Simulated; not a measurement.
Computed with DFT PBEsol, scalar-relativistic, plane waves, PAW.

Plane waves to 420 eV, a k mesh through Γ of 8×8×8 on the computed 6-atom cell and Gaussian smearing (0.10 eV); no spin polarisation.

```
CELL_PARAMETERS angstrom
-3.28236 3.28236 2.57888
3.28236 -3.28236 2.57888
3.28236 3.28236 -2.57888
ATOMIC_POSITIONS crystal
Zr 0.14139 0.64139 0.78278
Zr 0.64139 0.85861 0.50000
Zr 0.85861 0.35861 0.21722
Zr 0.35861 0.14139 0.50000
Ga 0.75000 0.75000 0.00000
Ga 0.25000 0.25000 0.00000
```

(1) Is this geometry at equilibrium? Which atom feels the largest force?

(2) Give all forces and the stress.

## Answers

(1) It isn't. Atom 2 (Zr) feels (-1.09, 1.09, 0.00) eV/Å, 1.548 eV/Å in size, and symmetry-related atoms feel the same size.

(2)
| atom | Fx | Fy | Fz |
| --- | --- | --- | --- |
| Zr1 | 1.095 | 1.095 | 0.000 |
| Zr2 | -1.095 | 1.095 | 0.000 |
| Zr3 | -1.095 | -1.095 | 0.000 |
| Zr4 | 1.095 | -1.095 | 0.000 |
| Ga5 | 0.000 | 0.000 | 0.000 |
| Ga6 | 0.000 | 0.000 | 0.000 |
Stress (GPa, compression positive):
```
 6.05  0.00  0.00
 0.00  6.05  0.00
 0.00  0.00 10.27
```

Run time: the PBEsol single point behind this (6 atoms in its input) took 9.7 s of wall time on one thread (processor not recorded). Launch command: `dft run input.yaml --threads 1 --pin off --max-ram 1331MiB --backend cpu --events-out ev --progress --plain --runs-dir out`. The program was a development build.
